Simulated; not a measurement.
Crystal: MnPd.

```
Pd Mn
1.0
     2.87700    0.00000    0.00000
     0.00000    2.87700    0.00000
     0.00000    0.00000    3.58500
Pd Mn
1 1
Direct
  0.50000 0.50000 0.50000
  0.00000 0.00000 0.00000
```

Base run:

| Quantity | Value |
| --- | --- |
| Program | unnamed code |
| Functional | PBEsol |
| Potentials or basis | built-in PAW |
| Cutoff | 420 eV (not typed: the program's choice for these potentials) |
| k mesh | 9 × 9 × 8 |
| Occupations | fermi-dirac, width 0.05 eV |
| Spin | collinear spin, ferromagnetic start |
| Starting moments | [0.0, 4.0] μB |

Its results: band gap on the k mesh none (metal or under the smearing width); pressure -4.3 GPa; net moment 4.38 μB per cell; site moments Pd +0.36; Mn +3.90 μB.

Question: The run is repeated on the same cell with these changes: functional from PBEsol to RPBE. What comes out?

Answer: Band gap on the k mesh none (metal or under the smearing width); pressure 7.7 GPa; net moment 4.39 μB per cell; site moments Pd +0.35; Mn +3.94 μB.

RPBE binds less tightly than PBEsol, so the same cell stands under more pressure.

Caveats: the PAW data sets come from PBE, with cores solved anew for the run's functional, which leaves a small shift of forces and pressure.

Wall-clock times with 2 atoms in the input: RPBE band structure, 2.2 s; PBEsol band structure, 2.3 s. They ran on 2 threads of AMD EPYC 9R45 (Zen 5). The times give a sense of scale, and aren't a controlled comparison. The hosts were shared with other jobs. The program was a development build.
